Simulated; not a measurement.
Input file:

```yaml
crystal:
  lattice:
    - [3.5018737533, 0.0, 0.0]
    - [-1.7509368767, 3.0327116312, 0.0]
    - [0.0, 0.0, 22.1714745148]
  atoms:
    - { symbol: Tl, position: [0.6666666667, 0.3333333333, 0.0225514997] }
    - { symbol: Tl, position: [0.3333333333, 0.6666666667, 0.1441943223] }
    - { symbol: Tl, position: [0.6666666667, 0.3333333333, 0.265837145] }
    - { symbol: Tl, position: [0.3333333333, 0.6666666667, 0.3874799676] }
    - { symbol: Pb, position: [0.6666666667, 0.3333333333, 0.5124799676] }
    - { symbol: Pb, position: [0.3333333333, 0.6666666667, 0.640837145] }
    - { symbol: Pb, position: [0.6666666667, 0.3333333333, 0.7691943223] }
    - { symbol: Pb, position: [0.3333333333, 0.6666666667, 0.8975514997] }
basis:
  ecutwfc: 420
kpoints:
  mp_grid: { grid: [12, 12, 2] }
hamiltonian:
  xc: pbesol
scf:
  occupations: { method: gaussian, width: 0.1 }
output:
  forces: true
  stress: true
  eigenvalues: true
  populations: true
relax:
  adjacent_minimum: "off"
  f_tol: 0.02
  max_steps: 70
  cell: { fix: [a, b, gamma], stress_tol: 0.15 }
```

It can be run as
```bash
dft run input.yaml --threads 1 --pin off --backend cpu --events-out ev --progress --plain --runs-dir out  # memory cap (--max-ram) not shown
```

These are results of DFT PBEsol, scalar-relativistic, plane waves, PAW, not measurements.

From the run's log, abridged (iterations and final results):

```
SCF iter   1: F=—  HF=-92202.391439 eV  |F-HF|=—  |Δ(HF+E_count)|=         —  Δρ=2.42e-3  dr2=7.13e-2  ethr=1.77e-3  ⟨swp⟩=8.2  Hψ=10649  notcnv=0  defer=1
SCF iter   2: F=—  HF=-92202.388344 eV  |F-HF|=—  |Δ(HF+E_count)|=   3.10e-3  Δρ=1.21e-3  dr2=3.09e-2  ethr=6.60e-5  ⟨swp⟩=1.1  Hψ=2855  notcnv=0  defer=2
SCF iter   3: F=—  HF=-92202.386203 eV  |F-HF|=—  |Δ(HF+E_count)|=   2.14e-3  Δρ=2.69e-4  dr2=2.37e-3  ethr=2.86e-5  ⟨swp⟩=1.0  Hψ=2314  notcnv=0  defer=2
SCF iter   4: F=—  HF=-92202.386158 eV  |F-HF|=—  |Δ(HF+E_count)|=   4.52e-5  Δρ=7.09e-5  dr2=8.07e-5  ethr=2.19e-6  ⟨swp⟩=1.2  Hψ=2321  notcnv=0  defer=2
SCF iter   5: F=—  HF=-92202.386174 eV  |F-HF|=—  |Δ(HF+E_count)|=   1.62e-5  Δρ=2.40e-5  dr2=5.28e-6  ethr=7.47e-8  ⟨swp⟩=1.8  Hψ=2399  notcnv=0  defer=2
SCF iter   6: F=—  HF=-92202.386175 eV  |F-HF|=—  |Δ(HF+E_count)|=   4.66e-7  Δρ=7.88e-6  dr2=2.81e-7  ethr=4.89e-9  ⟨swp⟩=2.1  Hψ=2945  notcnv=0  defer=2
SCF iter   7: F=-92202.386175 eV  HF=-92202.386175 eV  |F-HF|=2.20e-8  |Δ(HF+E_count)|=  5.97e-10  Δρ=2.31e-6  dr2=3.07e-8  ethr=9.26e-11  ⟨swp⟩=10.0  Hψ=11896  notcnv=0
SCF 1 converged in 7 iterations: F = -92202.386175 eV  dr2 = 3.07e-8
relax step   1: F+E_penalty+E_count = -92202.38617492 eV  Δ(F+E_penalty+E_count) = +0.000e0 eV  max|allowed force component| = 5.886e-2 eV/Å  Δτ_max = 0.0000 Å  P = -0.267 GPa  Ω = 235.465 Å³  fix = [a, b, gamma]  reactions: a -0.225, b -0.225 GPa (7 SCF iters, dr2 threshold 1.00e-7 eV, accepted)
Crystal: 8 atoms, lattice volume = 234.445 Å³
Basis set: ecut = 420 eV, 4531 PW (Γ), exchange–correlation on 48×48×300 points (8 copies of the dense FFT grid, shifted against one another)
Initial density: handed on by an earlier stage of this run
Initial wavefunctions: those handed on with the density
SCF iter   1: F=—  HF=-92202.411903 eV  |F-HF|=—  |Δ(HF+E_count)|=         —  Δρ=2.01e-3  dr2=8.56e-1  ethr=7.86e-4  ⟨swp⟩=1.3  Hψ=9411  notcnv=0
SCF iter   2: F=—  HF=-92202.401400 eV  |F-HF|=—  |Δ(HF+E_count)|=   1.05e-2  Δρ=1.36e-3  dr2=4.32e-1  ethr=7.86e-4  ⟨swp⟩=1.0  Hψ=2470  notcnv=0
SCF iter   3: F=—  HF=-92202.390285 eV  |F-HF|=—  |Δ(HF+E_count)|=   1.11e-2  Δρ=3.04e-4  dr2=2.84e-3  ethr=4.00e-4  ⟨swp⟩=1.1  Hψ=2476  notcnv=0
SCF iter   4: F=—  HF=-92202.390230 eV  |F-HF|=—  |Δ(HF+E_count)|=   5.46e-5  Δρ=9.09e-5  dr2=3.08e-5  ethr=2.63e-6  ⟨swp⟩=1.1  Hψ=2514  notcnv=0
SCF iter   5: F=—  HF=-92202.390261 eV  |F-HF|=—  |Δ(HF+E_count)|=   3.12e-5  Δρ=3.08e-5  dr2=9.58e-6  ethr=2.85e-8  ⟨swp⟩=3.0  Hψ=4754  notcnv=0
SCF iter   6: F=-92202.390261 eV  HF=-92202.390261 eV  |F-HF|=1.11e-7  |Δ(HF+E_count)|=   2.83e-7  Δρ=7.22e-6  dr2=2.73e-7  ethr=2.89e-10  ⟨swp⟩=8.2  Hψ=11712  notcnv=0
the search or the solves at the SCF's close seem to have found levels that the self-consistency loop had missed (the run counts 1). By its estimate they hold under 1e-12 electrons; where the run keeps them, the occupations were computed again with them
SCF 2 converged in 6 iterations: F = -92202.390261 eV  dr2 = 2.73e-7
relax step   2: F+E_penalty+E_count = -92202.39026072 eV  Δ(F+E_penalty+E_count) = -4.086e-3 eV  max|allowed force component| = 1.379e-2 eV/Å  Δτ_max = 0.0167 Å  P = -0.071 GPa  Ω = 234.445 Å³  energy of the carried Pulay correction = +1.911e-4 eV  fix = [a, b, gamma]  reactions: a -0.088, b -0.088 GPa (6 SCF iters, dr2 threshold 3.12e-7 eV, accepted)
Initial wavefunctions: pseudopotential atomic-orbital guess (no wavefunctions were taken with the density)
SCF iter   1: F=—  HF=-92202.390047 eV  |F-HF|=—  |Δ(HF+E_count)|=         —  Δρ=1.05e-5  dr2=2.96e-7  ethr=9.16e-8  ⟨swp⟩=3.5  Hψ=17700  notcnv=0
SCF iter   2: F=—  HF=-92202.390074 eV  |F-HF|=—  |Δ(HF+E_count)|=   2.64e-5  Δρ=6.50e-6  dr2=1.80e-7  ethr=2.74e-10  ⟨swp⟩=2.2  Hψ=3588  notcnv=0
SCF iter   3: F=—  HF=-92202.390074 eV  |F-HF|=—  |Δ(HF+E_count)|=  4.51e-10  Δρ=1.43e-6  dr2=4.10e-8  ethr=1.67e-10  ⟨swp⟩=1.3  Hψ=2530  notcnv=0
SCF iter   4: F=—  HF=-92202.390074 eV  |F-HF|=—  |Δ(HF+E_count)|=   1.70e-9  Δρ=4.64e-7  dr2=3.99e-9  ethr=3.79e-11  ⟨swp⟩=1.1  Hψ=2473  notcnv=0
SCF iter   5: F=-92202.390074 eV  HF=-92202.390074 eV  |F-HF|=2.18e-10  |Δ(HF+E_count)|=  2.62e-10  Δρ=1.59e-7  dr2=2.66e-10  ethr=1.00e-12  ⟨swp⟩=5.5  Hψ=10922  notcnv=0
SCF 3 converged in 5 iterations: F = -92202.390074 eV  dr2 = 2.66e-10
SCF converged after 5 iterations
Free energy (F): -92202.390074 eV
Harris-Foulkes:  -92202.390074 eV  (|F-HF|=2.18e-10)
Internal energy: -92202.370399 eV  (E = F + TS)
E sigma→0 (E₀):  -92202.380236 eV
Entropy (-TS):   -0.019675 eV (-2.459 meV/atom)
Fermi energy:    10.645172 eV
--- Per-component energies (eV) ---
  E_band       = -122.434252
  E_kinetic    = 2491.510934
  E_local      = -7559.437407  (includes V_loc(G=0)·N_el)
  E_nonlocal   = 2683.160559
  E_hartree    = 2899.653277
  E_xc         = -1792.172816
  E_vxc        = -1101.142485  (∫ρ·V_xc dr)
  E_paw        = -81092.300914  (= ΣΔE_a)
  E_vpaw       = -2435.833123  (= ΣTr[D̂ρ^β])
  E_aug_tail   = 0.000322  (compensation charges beyond the density's cutoff)
  E_ewald      = -9833.185880
  E_core_change = 0.401527  (= ΣΔE_core)
  E_smearing   = -0.019675  (= −TS)
--- Forces (eV/Å), atoms counted from 1 ---
  atom   1  Tl     0.00000000     0.00000000     0.00802328
  atom   2  Tl     0.00000000     0.00000000     0.00190130
  atom   3  Tl     0.00000000     0.00000000    -0.00190130
  atom   4  Tl     0.00000000     0.00000000    -0.00802328
  atom   5  Pb     0.00000000     0.00000000     0.01088306
  atom   6  Pb     0.00000000     0.00000000    -0.01387942
  atom   7  Pb     0.00000000     0.00000000     0.01387942
  atom   8  Pb     0.00000000     0.00000000    -0.01088306
--- Stress (GPa, compression-positive) ---
       -0.088273       0.000000       0.000000
        0.000000      -0.088273       0.000000
        0.000000       0.000000      -0.037701
  P = ⅓ Tr σ = -0.0714 GPa (-0.714 kbar)
--- Band table (eV; the first three rows and the last of 38) ---
  k-point 0: bands = ["-6.4320", "-6.4155", "-6.4035", "-6.4035", "-6.3942", "-6.3942", "-6.3868", "-6.3859", "-6.3513", "-6.3513", "-6.3468", "-6.3468", "-6.2801", "-6.2801", "-6.2242", "-6.2242", "-6.1669", "-6.1669", "-6.1445", "-6.1445", "-1.1902", "-1.1206", "-1.0265", "-1.0124", "-1.0025", "-1.0025", "-0.9988", "-0.9988", "-0.9117", "-0.9112", "-0.9112", "-0.9064", "-0.9064", "-0.8010", "-0.8010", "-0.6716", "-0.6716", "-0.5695", "-0.5695", "-0.5077", "-0.5077", "-0.5025", "0.2746", "0.9016", "1.2232", "2.2451", "3.1280", "4.8608", "6.9214", "9.1615", "9.2845", "12.8858", "12.9590", "16.2523", "16.2523", "16.6578", "16.6578", "16.8866", "17.2339", "17.2339", "17.3639", "17.7145", "17.7 ...
  k-point 1: bands = ["-6.4320", "-6.4155", "-6.4035", "-6.4035", "-6.3942", "-6.3942", "-6.3868", "-6.3859", "-6.3513", "-6.3513", "-6.3468", "-6.3468", "-6.2801", "-6.2801", "-6.2242", "-6.2242", "-6.1669", "-6.1669", "-6.1445", "-6.1445", "-1.1928", "-1.0876", "-1.0866", "-1.0025", "-1.0025", "-0.9988", "-0.9988", "-0.9597", "-0.9374", "-0.9112", "-0.9112", "-0.9064", "-0.9064", "-0.8010", "-0.8010", "-0.6717", "-0.6717", "-0.5695", "-0.5695", "-0.5078", "-0.5078", "-0.5015", "0.3319", "0.6938", "1.6051", "1.8827", "3.3642", "4.6606", "7.4655", "7.9504", "10.9347", "11.0264", "14.9759", "15.0062", "16.2524", "16.2524", "16.6569", "16.6569", "17.2379", "17.2379", "17.7071", "17.7071", "18. ...
  k-point 2: bands = ["-6.4316", "-6.4149", "-6.4074", "-6.3910", "-6.3884", "-6.3822", "-6.3792", "-6.3731", "-6.3509", "-6.3440", "-6.3395", "-6.3312", "-6.2852", "-6.2807", "-6.2305", "-6.2262", "-6.1753", "-6.1673", "-6.1551", "-6.1429", "-1.1724", "-1.0904", "-1.0165", "-1.0083", "-0.9928", "-0.9814", "-0.9795", "-0.9781", "-0.9108", "-0.9051", "-0.8877", "-0.8846", "-0.8593", "-0.8129", "-0.7992", "-0.6849", "-0.6746", "-0.6025", "-0.5693", "-0.5357", "-0.5027", "-0.3734", "0.3965", "1.0330", "1.3435", "2.3608", "3.2472", "4.9552", "7.0678", "9.2648", "9.4022", "12.9293", "13.0024", "14.9166", "15.3964", "15.7671", "16.0723", "16.2340", "16.5968", "16.8177", "16.9211", "16.9342", "17.3 ...
  k-point 37: bands = ["-6.4631", "-6.4154", "-6.4154", "-6.3689", "-6.3545", "-6.3545", "-6.2955", "-6.2955", "-6.2928", "-6.2653", "-6.2449", "-6.2449", "-6.2448", "-6.2223", "-6.2207", "-6.1688", "-6.1676", "-6.1676", "-6.1393", "-6.1393", "-1.2154", "-1.1226", "-1.1226", "-0.9923", "-0.9870", "-0.9870", "-0.8637", "-0.8637", "-0.8520", "-0.7769", "-0.7769", "-0.7749", "-0.7510", "-0.7031", "-0.6897", "-0.5741", "-0.5741", "-0.5221", "-0.5045", "-0.5045", "3.3878", "3.3878", "3.5487", "3.5487", "5.8505", "5.8505", "6.1472", "6.1472", "7.9603", "8.4574", "8.4574", "8.4698", "9.1411", "9.1411", "9.2881", "9.4100", "10.3673", "10.3673", "10.5317", "10.6607", "11.0181", "11.0181", "11.9237",  ...
--- Relaxed structure (2 steps of the walk, 2 accepted, 1 SCFs on fresh bases) ---
  F+E_penalty+E_count = -92202.39007380 eV   max|allowed force component| = 1.388e-2 eV/Å   (the final SCF, on the basis selected at the relaxed cell)
  cell:  # Å, volume = 234.4453 Å³
    - [3.50187375, 0.0, 0.0]
    - [-1.75093687, 3.03271163, 0.0]
    - [0.0, 0.0, 22.07546943]
  atoms:
    - { symbol: Tl, position: [0.66666666, 0.33333333, 0.02291411] }
    - { symbol: Tl, position: [0.33333333, 0.66666666, 0.14494669] }
    - { symbol: Tl, position: [0.66666666, 0.33333333, 0.26508477] }
    - { symbol: Tl, position: [0.33333333, 0.66666666, 0.38711735] }
    - { symbol: Pb, position: [0.66666666, 0.33333333, 0.51290199] }
    - { symbol: Pb, position: [0.33333333, 0.66666666, 0.64031306] }
    - { symbol: Pb, position: [0.66666666, 0.33333333, 0.76971839] }
    - { symbol: Pb, position: [0.33333333, 0.66666666, 0.89712947] }
--- Löwdin populations: 8 sites ---
  site symbol q [e]
     0     Tl     13.0493
     1     Tl     12.9776
     2     Tl     12.9776
     3     Tl     13.0493
     4     Pb     13.8943
     5     Pb     13.9608
     6     Pb     13.9608
     7     Pb     13.8943
  spilling = 0.002185 (of n_electrons = 108.000000)
```

The relaxation met its thresholds.

Spin–orbit coupling is left out, which can shift energies with elements as heavy as these.

Cost: 3 timed runs behind this (PBEsol cell relaxation; inputs of 2 to 8 atoms) took 9.2 s to 2.6 min of wall time each, on one thread of AMD EPYC 7R43 (Zen 3) or AMD EPYC 9R45 (Zen 5), where recorded. Some hosts were shared, so the times are rough. The program was a development build.
